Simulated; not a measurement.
**NbAgO$_{3}$ (Pm-3m) under several functionals**

Plane-wave DFT with scalar-relativistic PAW potentials. The same structure was relaxed (cell and atoms, symmetry kept) in separate runs at each level. Whether it is the stable form of this composition wasn't checked. No spin polarisation.

Task: How do the levels PBE, PBEsol, r2SCAN compare?

Result:
| level | cutoff (eV) | k mesh | V (Å³/atom) | a (Å) | gap (eV) | B0 (GPa) |
| --- | --- | --- | --- | --- | --- | --- |
| PBEsol | 420 | 8×8×8 | 12.326 | 3.950 | 1.40 | – |
| r2SCAN | 500 | 8×8×8 | 12.429 | 3.961 | 1.81 | 212 |
| PBE | 420 | 8×8×8 | 12.728 | 3.992 | 1.42 | – |

The usual order of volumes, PBEsol < PBE, holds here (12.326, 12.728 Å³/atom). As a rule PBEsol, built on the gradient expansion of slowly varying densities, lies between LDA and PBE; PBE's stronger gradient term for exchange weakens bonds. r2SCAN lies 2.4 % under PBE in volume. Each gap belongs to its own cell, so it mixes the functional's effect with that of the volume; gaps are the least found on the k mesh or on a band path.

Symmetry holds off the tilts and polar distortions that many cubic perovskites undergo.

Cost: 7 runs of about 1.8 core-minutes in all, on Arm Neoverse N1, AMD EPYC 7R43 (Zen 3), Arm Neoverse V2 (shared hosts).